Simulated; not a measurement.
# GeSe: the cost of one run

Program: an electronic-structure code. Level of theory: DFT PBE+D3(BJ), scalar-relativistic, plane waves, PAW. These are calculated values, not measurements.

2 further runs of the same task are left out: 2 set aside as unsound or not needed.

## 1. The structure to begin with

The structure is cubic, space group Fm-3m (No. 225). The conventional cell has a = 5.584 Å, b = 5.584 Å, c = 5.584 Å, α = 90.00°, β = 90.00°, γ = 90.00°. Ge (site symmetry m-3m) has 6 Se at 2.79 Å as nearest neighbours. Se (site symmetry m-3m) has 6 Ge at 2.79 Å as nearest neighbours.

As a file:

```cif
data_structure
_symmetry_space_group_name_H-M 'Fm-3m'
_symmetry_Int_Tables_number 225
_cell_length_a 5.5843
_cell_length_b 5.5843
_cell_length_c 5.5843
_cell_angle_alpha 90.000
_cell_angle_beta 90.000
_cell_angle_gamma 90.000
_cell_volume 174.14
loop_
_atom_site_label
_atom_site_type_symbol
_atom_site_symmetry_multiplicity
_atom_site_Wyckoff_symbol
_atom_site_fract_x
_atom_site_fract_y
_atom_site_fract_z
_atom_site_occupancy
Ge1 Ge 4 a 0.00000 0.00000 0.00000 1
Se1 Se 4 b 0.50000 0.00000 0.00000 1
```

It goes back to an entry of the Materials Project, which need not be the stable form.

It is the result of an earlier relaxation at this level (volume 21.77 Å³/atom; gap on the mesh: 0.20 eV).

## 2. The cell under 3 GPa

What is minimised here is the enthalpy; the energy can go up as the cell is squeezed.

input.yaml reads:

```yaml
crystal:
  lattice:
    - [0.0, 2.7921279442, 2.7921279442]
    - [2.7921279442, 0.0, 2.7921279442]
    - [2.7921279442, 2.7921279442, 0.0]
  atoms:
    - { symbol: Ge, position: [0.0, 0.0, 0.0] }
    - { symbol: Se, position: [0.5, 0.5, 0.5] }
basis:
  ecutwfc: 420
kpoints:
  mp_grid: { grid: [12, 12, 12] }
hamiltonian:
  xc: pbe
  dispersion: d3bj
scf:
  occupations: { method: gaussian, width: 0.01 }
output:
  forces: true
  stress: true
  eigenvalues: true
relax:
  adjacent_minimum: "off"
  f_tol: 0.001
  max_steps: 60
  cell: { stress_tol: 0.02, p_target: 3.0 }
```

Run with:

```console
$ dft run input.yaml --threads 1 --pin off --max-ram 3072MiB --backend cpu --events-out ev --progress --plain --runs-dir out
```

What time and memory should one allow on 1 thread of Intel Xeon Platinum 8259CL at 2.50GHz (Skylake/Cascade Lake), shared host?

About 16 s, with a peak of 0.44 GiB.
